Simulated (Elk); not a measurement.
## GdPd (Cmcm): Fourier components of the computed spin density

```yaml
crystal:
  lattice:
    - [1.86800, -5.27500, 0.00000]
    - [1.86800, 5.27500, 0.00000]
    - [0.00000, 0.00000, 4.54800]
  atoms:
    - { symbol: Gd, position: [0.86000, 0.14000, 0.25000] }
    - { symbol: Gd, position: [0.14000, 0.86000, 0.75000] }
    - { symbol: Pd, position: [0.58500, 0.41500, 0.25000] }
    - { symbol: Pd, position: [0.41500, 0.58500, 0.75000] }
```

The geometry is a structure as deposited in COD, held fixed and not relaxed.

Functional, mesh and filling: LDA, 7×7×6 k mesh, Fermi–Dirac smearing of 0.05 eV. Elk is version 11.2.3 with local patches, all-electron APW+lo. Site moments are integrated in spheres about the atoms. Seed fields start moments on Gd1↑, Gd2↑.

Site moments (μB): Gd1 6.93, Gd2 6.93, Pd3 0.00, Pd4 0.00. Cell moment 14.18 μB.

F_M is the Fourier component of the spin density over the cell (no orbital part, no thermal factor), F_c that of the electron density; indices refer to the reciprocal vectors of the cell shown.

| h k l | equivalent reflections | sin θ/λ (1/Å) | size of F_M (μB/cell) | size of F_c (e/cell) |
| --- | --- | --- | --- | --- |
| 0 0 0 | 1 | 0.000 | 14.180 | 220.00 |
| 1 -1 0 | 2 | 0.095 | 2.515 | 19.24 |
| 0 0 1 | 2 | 0.110 | 0.000 | 0.00 |
| 1 0 0 | 4 | 0.142 | ? | 2.33 |
| 1 -1 -1 | 4 | 0.145 | 11.838 | 39.97 |
| 0 1 -1 | 8 | 0.180 | 8.575 | 122.04 |
| -2 2 0 | 2 | 0.190 | 10.079 | 139.39 |
| 2 -1 0 | 4 | 0.195 | 9.398 | 90.24 |
| 2 -2 -1 | 4 | 0.219 | 3.706 | 98.02 |
| 0 0 -2 | 2 | 0.220 | 10.048 | 173.75 |
| 2 -1 1 | 8 | 0.224 | 4.784 | 119.87 |
| 1 -1 -2 | 4 | 0.239 | 1.786 | 14.66 |
| -1 0 2 | 8 | 0.262 | 5.699 | 4.33 |
| 1 1 0 | 2 | 0.268 | ? | 162.01 |
| -3 2 0 | 4 | 0.272 | 2.660 | 28.97 |
| 0 2 0 | 4 | 0.284 | 1.556 | ? |
| 3 -3 0 | 2 | 0.284 | 4.469 | 13.91 |
| -1 -1 1 | 4 | 0.289 | 0.000 | 0.00 |

Problem. What belongs in the row "0 2 0", column "size of F_c (e/cell)"?

Solution. 13.33.

Problem. Give the missing entry: row "1 1 0", column "size of F_M (μB/cell)".

Solution. 8.756.

Problem. What belongs in the row "1 0 0", column "size of F_M (μB/cell)"?

Solution. 7.721.

Elk makes no search for lower states. Without U a semilocal functional puts the f levels too near the Fermi level, which can change moments and the order of magnetic states; site and cell moments are spin moments. Spin–orbit coupling is left out although heavy atoms are present. With open f shells a run can end in a state that isn't the lowest. These are results for the start and cell typed. The real compound can order otherwise, in a larger cell, or not at all, since semilocal functionals without spin fluctuations often overstate magnetism; near a collapse of the moment, mesh and smearing move it by tens of per cent.

The Elk run behind this (4 atoms in its input) took 6.5 min on 2 threads of Arm Neoverse V1. Launch command: `OMP_NUM_THREADS=2 elk`. The host was shared with other jobs, which can slow a run.
